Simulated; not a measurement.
A plane-wave DFT run (scalar-relativistic PAW potentials unless the input names others): input and command.

```yaml
crystal:
  lattice:
    - [2.6342001691, 0.0, 0.0]
    - [-1.3171000845, 2.172651681, 0.0]
    - [0.0, 0.0, 26.0]
  atoms:
    - { symbol: B, position: [0.0012363442, 0.0024726884, 0.5] }
    - { symbol: "N", position: [0.6654303224, 0.3308606449, 0.5] }
  periodic: [true, true, false]
basis:
  ecutwfc: "520 ev"
kpoints:
  mp_grid: { grid: [12, 12, 1] }
hamiltonian:
  xc: pbe
  dispersion: d3bj
scf:
  occupations: { method: gaussian, width: 0.02 }
  max_iter: 100
output:
  forces: true
  eigenvalues: true
  stress: true
```

```bash
dft run input.yaml --threads 1 --pin off --max-ram 3072MiB --backend cpu --events-out ev --progress --plain --runs-dir out
```

Q: What will the program do with this input?

A: The program refuses it, because of a cutoff in the wrong unit (basis.ecutwfc: 420 → "520 ev"). With the sound run's settings it is accepted.

Abridged log:
```
Error: YAML parse error: error: line 11 column 12: unknown unit factor `ev` — a unit is read by its exact case: `eV` is a unit here, `ev` is not
  --> <input>:11:12
   |
 9 |   periodic: [true, true, false]
10 | basis:
11 |   ecutwfc: "520 ev"
   |            ^ unknown unit factor `ev` — a unit is read by its exact case: `eV` is a unit here, `ev` is not
12 | kpoints:
13 |   mp_grid: { grid: [12, 12, 1] }
   |
```